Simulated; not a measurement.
NiO: the effect of functional

NiO:

```
Ni O
1.0
     0.00000    2.08590    2.08590
     2.08590    0.00000    2.08590
     2.08590    2.08590    0.00000
Ni O
1 1
Direct
  0.00000 0.00000 0.00000
  0.50000 0.50000 0.50000
```

Alike in all runs:

```yaml
Program: an electronic-structure code
Task: band structure
Potentials_or_basis: all-electron LAPW, scalar-relativistic
Cutoff: 378 eV (chosen from the basis error)
Basis_error_allowed: 0.001 eV/atom
k_mesh: 11 × 11 × 11
Occupations: fermi-dirac, width 0.05 eV
Spin: collinear spin, ferromagnetic start
Starting_moments: "[1.0, 0.0] μB"
```

| functional | pressure (GPa) | moment (μB) |
| --- | --- | --- |
| PBEsol | ? | ? |
| LDA | -19.8 | 0.30 |
| r2SCAN | 2.5 | 2.00 |

Question: What does the run with functional PBEsol give?

Answer: Pressure -6.8 GPa; moment 1.48 μB.

Caveats: a cell with one magnetic atom can't hold antiferromagnetic order, which such compounds often take (some runs).

Runs at the PBE level aren't shown here.

Wall times with 2 atoms in the input: PBEsol band structure, 15 s; r2SCAN band structure, 30 s; LDA band structure, 56 s. They ran on 2 threads of Arm Neoverse V2. Each time covers all that its run computed. The hosts were shared, so the times are rough. The program was a development build.
